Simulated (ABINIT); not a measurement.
# TaRu (P4/mmm) in ABINIT: further runs

Aim: see how the results for TaRu move with the level of theory and the settings. Levels: PBE, LDA, PBEsol. Tasks: single point.

Program: ABINIT 10.8.3 (patched build). These are calculated values, not measurements. Logs are shortened: lines on timing, memory, paths and dates and some standing lists are left out, and cuts for length are marked. The log counts tension as positive stress, the text compression.

## (1) Starting point

Symmetry: P4/mmm, No. 123, tetragonal system. The conventional cell has a = 3.053 Å, b = 3.053 Å, c = 3.389 Å, α = 90.00°, β = 90.00°, γ = 90.00°. Ta (site symmetry 4/mmm) has 8 Ru at 2.74 Å and 4 Ta at 3.05 Å as nearest neighbours. Ru (site symmetry 4/mmm) has 8 Ta at 2.74 Å and 4 Ru at 3.05 Å as nearest neighbours.

## (2) Single point, PBE

Contents of run.abi:

```
# Pseudopotentials
pp_dirpath "./"
pseudos "Ta.GGA_PBE-JTH.xml, Ru.GGA_PBE-JTH.xml"

# Structure
acell 3*1.0 Angstrom
rprim
     3.0530000000     0.0000000000     0.0000000000
     0.0000000000     3.0530000000     0.0000000000
     0.0000000000     0.0000000000     3.3890000000
ntypat 2
znucl 73 44
natom 2
typat 1 2
xred
     0.5000000000     0.5000000000     0.5000000000
     0.0000000000     0.0000000000     0.0000000000

# Plane-wave basis
ecut 625.861884 eV
pawecutdg 45.0
pawxcdev 0

# k points
kptopt 1
ngkpt 9 9 8
nshiftk 1
shiftk 0.0 0.0 0.0

# Exchange and correlation
ixc 11

# Bands and occupations
nband 19
occopt 3
tsmear 0.00183747

# SCF cycle
nstep 100
tolvrs 1.0e-9

# Output
iomode 3
prtwf 0
prtden 0
prteig 0
prtebands 0
```

Potentials or basis: JTH PAW PBE v2.0.

On the command line:

```sh
$ abinit run.abi > log 2>&1
```

run.abo:

```text
.Version 10.8.3 of ABINIT
 Symmetries : space group P4/m m m (#123); Bravais tP (primitive tetrag.)
================================================================================
 Values of the parameters that define the memory need of the present run
     intxc =       0    ionmov =       0      iscf =      17    lmnmax =      18
     lnmax =       6     mgfft =      30  mpssoang =       3    mqgrid =    3001
     natom =       2  nloc_mem =       2    nspden =       1   nspinor =       1
    nsppol =       1      nsym =      16    n1xccc =       1    ntypat =       2
    occopt =       3   xclevel =       2
       mpw =        1144          nfft =       21870          nkpt =          75
 PAW method is used; the additional fine FFT grid is defined by:
   mgfftf=        40    nfftf =     51840
================================================================================
================================================================================

--------------------------------------------------------------------------------
------------- Echo of variables that govern the present computation ------------
--------------------------------------------------------------------------------
 -outvars: echo values of preprocessed input variables --------
            acell      1.8897261259E+00  1.8897261259E+00  1.8897261259E+00 Bohr
              amu      1.80947900E+02  1.01070000E+02
             ecut      2.30000000E+01 Hartree
                       outvar_i_n : Printing only first  50 k-points.
              ixc          11
                       outvar_i_n : Printing only first  50 k-points.
         kptrlatt        9    0    0      0    9    0      0    0    8
          kptrlen      5.12342547E+01
            natom           2
            nband          19
            ngfft          27      27      30
          ngfftdg          36      36      40
             nkpt          75
            nstep         100
             nsym          16
           ntypat           2
                       prtocc : prtvol=0, do not print more k-points.
           occopt           3
        pawecutdg      4.50000000E+01 Hartree
         pawxcdev           0
           prtden           0
        prtebands           0
           prteig           0
            prtwf           0
            rprim      3.0530000000E+00  0.0000000000E+00  0.0000000000E+00
                       0.0000000000E+00  3.0530000000E+00  0.0000000000E+00
                       0.0000000000E+00  0.0000000000E+00  3.3890000000E+00
          spgroup         123
           tolvrs      1.00000000E-09
           tsmear      1.83747000E-03 Hartree
            typat      1  2
           useylm           1
                       outvars : Printing only first  50 k-points.
           xangst      1.5265000000E+00  1.5265000000E+00  1.6945000000E+00
                       0.0000000000E+00  0.0000000000E+00  0.0000000000E+00
            xcart      2.8846669312E+00  2.8846669312E+00  3.2021409204E+00
                       0.0000000000E+00  0.0000000000E+00  0.0000000000E+00
[... 142 lines left out ...]
    2      0.00000000000000     0.00000000000000     0.00000000000000

 cartesian forces (hartree/bohr) at end:
    1     -0.00000000000000    -0.00000000000000    -0.00000000000000
    2     -0.00000000000000    -0.00000000000000    -0.00000000000000
 frms,max,avg= 0.0000000E+00 0.0000000E+00   0.000E+00  0.000E+00  0.000E+00 h/b

 cartesian forces (eV/Angstrom) at end:
    1     -0.00000000000000    -0.00000000000000    -0.00000000000000
    2     -0.00000000000000    -0.00000000000000    -0.00000000000000
 frms,max,avg= 0.0000000E+00 0.0000000E+00   0.000E+00  0.000E+00  0.000E+00 e/A
 length scales=  1.889726125908  1.889726125908  1.889726125908 bohr
              =  1.000000000000  1.000000000000  1.000000000000 angstroms
 Fermi (or HOMO) energy (hartree) =   0.27815   Average Vxc (hartree)=  -0.47287
 Eigenvalues (hartree) for nkpt=  75  k points:
 kpt#   1, nband= 19, wtk=  0.00154, kpt=  0.0000  0.0000  0.0000 (reduced coord)
  -2.40473   -2.23967   -1.30270   -1.30081   -1.30081   -1.00455   -0.99951   -0.99951
  -0.04228    0.06122    0.06951    0.18965    0.18965    0.22093    0.29316    0.34211
   0.43558    0.43927    0.43927
      occupation numbers for kpt#   1
   2.00000    2.00000    2.00000    2.00000    2.00000    2.00000    2.00000    2.00000
   2.00000    2.00000    2.00000    2.00000    2.00000    2.00000    0.00057    0.00000
   0.00000    0.00000    0.00000
 prteigrs : prtvol=0 or 1, do not print more k-points.

--- !EnergyTerms
iteration_state     : {dtset: 1, }
comment             : Components of total free energy in Hartree
kinetic             :  1.74800633566323E+01
hartree             :  2.34010893046675E+01
xc                  : -1.20635190581223E+01
Ewald energy        : -1.28832618219827E+02
psp_core            :  1.48379639377997E+01
local_psp           : -5.98971592093582E+01
PAW spherical_terms : -9.61199444384831E+00
internal            : -1.54686174332056E+02
'-kT*entropy'       : -7.79694842234686E-04
total_energy        : -1.54686954026898E+02
total_energy_eV     : -4.20924645324024E+03
...

--- !EnergyTermsDC
iteration_state     : {dtset: 1, }
comment             : '"Double-counting" decomposition of free energy'
band_energy         : -2.11498126477653E+01
Ewald energy        : -1.28832618219827E+02
psp_core            :  1.48379639377997E+01
xc_dc               : -2.63619042356415E+01
PAW spherical_terms :  6.82019580176778E+00
internal            : -1.54686175363666E+02
'-kT*entropy'       : -7.79694842234686E-04
total_energy_dc     : -1.54686955058509E+02
total_energy_dc_eV  : -4.20924648131178E+03
...

--- !EnergyTermsWithPAWCore
iteration_state     : {dtset: 1, }
comment             : 'Components of total free energy, including PAW core contributions'
Total energy        : -2.01360300922642E+04
Total energy DC     : -2.01360300932958E+04
Total energy (eV)   : -5.47929292301298E+05
Total energy DC (eV): -5.47929292329370E+05
...

 Cartesian components of stress tensor (hartree/bohr^3)
  sigma(1 1)= -9.39910990E-05  sigma(3 2)=  0.00000000E+00
  sigma(2 2)= -9.39910990E-05  sigma(3 1)=  0.00000000E+00
  sigma(3 3)= -1.16347829E-04  sigma(2 1)=  0.00000000E+00

-Cartesian components of stress tensor (GPa)         [Pressure=  2.9846E+00 GPa]
- sigma(1 1)= -2.76531360E+00  sigma(3 2)=  0.00000000E+00
- sigma(2 2)= -2.76531360E+00  sigma(3 1)=  0.00000000E+00
- sigma(3 3)= -3.42307131E+00  sigma(2 1)=  0.00000000E+00

== END DATASET(S) ==============================================================
================================================================================

 -outvars: echo values of variables after computation  --------
            acell      1.8897261259E+00  1.8897261259E+00  1.8897261259E+00 Bohr
           etotal     -1.5468695506E+02
            fcart     -0.0000000000E+00 -0.0000000000E+00 -0.0000000000E+00
                      -0.0000000000E+00 -0.0000000000E+00 -0.0000000000E+00
            rprim      3.0530000000E+00  0.0000000000E+00  0.0000000000E+00
                       0.0000000000E+00  3.0530000000E+00  0.0000000000E+00
                       0.0000000000E+00  0.0000000000E+00  3.3890000000E+00
           strten     -9.3991099011E-05 -9.3991099011E-05 -1.1634782888E-04
                       0.0000000000E+00  0.0000000000E+00  0.0000000000E+00
           xangst      1.5265000000E+00  1.5265000000E+00  1.6945000000E+00
                       0.0000000000E+00  0.0000000000E+00  0.0000000000E+00
             xred      5.0000000000E-01  5.0000000000E-01  5.0000000000E-01
                       0.0000000000E+00  0.0000000000E+00  0.0000000000E+00
 Calculation completed.
```

Run time: 69 s. Hardware: 1 thread of Intel Xeon Platinum 8488C (Sapphire Rapids), shared host; peak memory 0.15 GiB.

Results:

```yaml
Free_energy: -4209.2465 eV
Pressure: 3.0 GPa
Band_gap_on_the_k_mesh: none (metal or under the smearing width)
Valence_electrons_inside_the_program's_atomic_spheres: Ta 10.55; Ru 13.78
```

Levels at points of the mesh, in eV from the Fermi level:
```csv
k point,band 10,band 11,band 12,band 13,band 14,band 15,band 16,band 17,band 18,band 19
"(0.00, 0.00, 0.00)",-5.90,-5.68,-2.41,-2.41,-1.56,0.41,1.74,4.28,4.38,4.38
"(0.00, 0.00, 0.50)",-4.88,-3.93,-2.56,-1.88,-1.88,-0.89,0.00,0.78,0.78,3.04
```

## (3) Single point, LDA

Changes to run.abi since step 2:

```diff
@@ -21,3 +21,2 @@
 pawecutdg 45.0
-pawxcdev 0
 
@@ -30,3 +29,3 @@
 # Exchange and correlation
-ixc 11
+ixc 7
```

Potentials or basis: JTH PAW PBE v2.0.

On the command line:

```sh
$ abinit run.abi > log 2>&1
```

It took 56 s on 1 thread of Intel Xeon Platinum 8488C (Sapphire Rapids), shared host; peak memory 0.13 GiB.

The run converged. Its results:

* Free energy: -4221.9331 eV
* Pressure: -10.1 GPa
* Band gap on the k mesh: none (metal or under the smearing width)
* Valence electrons inside the program's atomic spheres: Ta 10.59; Ru 13.78

Stress tensor (GPa, compression positive):
```
-10.48   0.00   0.00
  0.00 -10.48   0.00
  0.00   0.00  -9.34
```

Levels at points of the mesh, in eV from the Fermi level:
```tsv
k point	band 12	band 13	band 14	band 15	band 16	band 17
(0.00, 0.00, 0.00)	-2.39	-2.39	-1.53	0.39	1.72	4.25
(0.00, 0.00, 0.50)	-2.55	-1.83	-1.83	-0.85	0.01	0.76
```

Caveat: the PAW data sets were made with another functional, which shifts forces and pressure a little. The run has no spin-orbit coupling, so splittings on Ta are missing.

## (4) Single point, PBEsol

Changes to run.abi since step 3:

```diff
@@ -21,2 +21,3 @@
 pawecutdg 45.0
+pawxcdev 0
 
@@ -29,3 +30,3 @@
 # Exchange and correlation
-ixc 7
+ixc -116133
```

On the command line:

```sh
$ abinit run.abi > log 2>&1
```

Wall time 63 s (1 thread of Intel Xeon Platinum 8488C (Sapphire Rapids), shared host); peak memory 0.15 GiB.

It converged, with:

```
Free energy                                           : -4210.5949 eV
Pressure                                              : -5.0 GPa
Band gap on the k mesh                                : none (metal or under the smearing width)
Valence electrons inside the program's atomic spheres : Ta 10.56; Ru 13.77
```

Stress tensor (GPa, compression positive):
```
-5.25  0.00  0.00
 0.00 -5.25  0.00
 0.00  0.00 -4.44
```

Levels at points of the mesh, in eV from the Fermi level:
| k point | band 11 | band 12 | band 13 | band 14 | band 15 | band 16 | band 17 | band 18 |
| --- | --- | --- | --- | --- | --- | --- | --- | --- |
| (0.00, 0.00, 0.00) | -5.69 | -2.40 | -2.40 | -1.54 | 0.41 | 1.74 | 4.29 | 4.40 |
| (0.00, 0.00, 0.50) | -3.94 | -2.56 | -1.86 | -1.86 | -0.87 | 0.00 | 0.78 | 0.78 |

Caveat: the PAW data sets were made with another functional, which shifts forces and pressure a little.

## (5) Overview

```tsv
level	gap on the mesh (eV)	pressure (GPa)
PBE	none	3.0
LDA	none	-10.1
PBEsol	none	-5.0
```

Alike in all rows: task single point; potentials or basis JTH PAW PBE v2.0; no spin polarisation; cell as given; k mesh 9 × 9 × 8; cutoff (eV) 626; smearing fermi-dirac 0.05 eV.

Every run on the cell as given and a fine mesh finds a metal. The pressure there spans -10.1 GPa (LDA) to 3.0 GPa (PBE); a positive pressure means that this level wants a larger cell, a negative one a smaller.

Caveats: the PAW data sets were made with another functional, which shifts forces and pressure a little (some runs).

Absolute energies hang on the potentials; compare differences alone.
